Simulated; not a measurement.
SiO2 (Cristobalite):

```
Si O
1.0
     4.98200    0.00000    0.00000
     0.00000    4.98200    0.00000
     0.00000    0.00000    6.96300
Si O
4 8
Direct
  0.79897 0.20103 0.75000
  0.70103 0.70103 0.50000
  0.20103 0.79897 0.25000
  0.29897 0.29897 0.00000
  0.10347 0.23989 0.82187
  0.26011 0.60347 0.07187
  0.89653 0.76011 0.32187
  0.73989 0.39653 0.57187
  0.60347 0.26011 0.92813
  0.76011 0.89653 0.67813
  0.39653 0.73989 0.42813
  0.23989 0.10347 0.17813
```

Base run:

* Program: an electronic-structure code
* Functional: PBE
* Potentials or basis: built-in PAW
* Cutoff: 500 eV
* Density cutoff: 2000 eV
* k mesh: 6 × 6 × 4
* Occupations: fermi-dirac, width 0.05 eV
* Spin: no spin polarisation

Its results: band gap on the k mesh 5.76 eV, direct; pressure 6.3 GPa; largest force 0.410 eV/Å.

**Question.** After a change of settings the same cell gave: band gap on the k mesh 5.97 eV, direct; pressure 9.1 GPa; largest force 0.545 eV/Å. Which change was it?
A. functional from PBE to LDA; cutoff from 500 eV to 420 eV; density cutoff from 2000 eV to 1680 eV; occupations from fermi-dirac, width 0.05 eV to fixed; potential files from those of the base run to others of the same set
B. functional from PBE to RPBE; cutoff from 500 eV to 420 eV; density cutoff from 2000 eV to 1680 eV
C. functional from PBE to r2SCAN; occupations from fermi-dirac, width 0.05 eV to fixed; potential files from those of the base run to others of the same set
D. cutoff from 500 eV to 420 eV; density cutoff from 2000 eV to 1680 eV; occupations from fermi-dirac, width 0.05 eV to gaussian, width 0.011 eV

**Answer.** B.

RPBE binds less tightly than PBE, so the same cell stands under more pressure.

Caveats: the cell was measured hot, at 340 K; the potentials were made for another functional, which shifts forces and pressure (some runs); the PAW data sets come from PBE, with cores solved anew for the run's functional, which leaves a small shift of forces and pressure (some runs).

Not every run made on this cell is shown here.

Time and hardware: 10 timed runs behind this (inputs of 12 atoms) needed 4.7 to 27 s of wall time each (median 22 s), on 2 to 4 threads of various AMD EPYC and Arm Neoverse processors, plus one NVIDIA H100 GPU for 3 of the runs. Among them: PBE single point (3 runs), 4.7 to 8.6 s each on 4 threads; RPBE band structure, 22 s on 4 threads; LDA band structure, 22 s on one NVIDIA H100 GPU, with 2 threads; PBE band structure, 25 s on 4 threads; r2SCAN band structure, 25 s on one NVIDIA H100 GPU, with 2 threads. The times give a sense of scale, and aren't a controlled comparison. The hosts were shared, and the program was a development build.
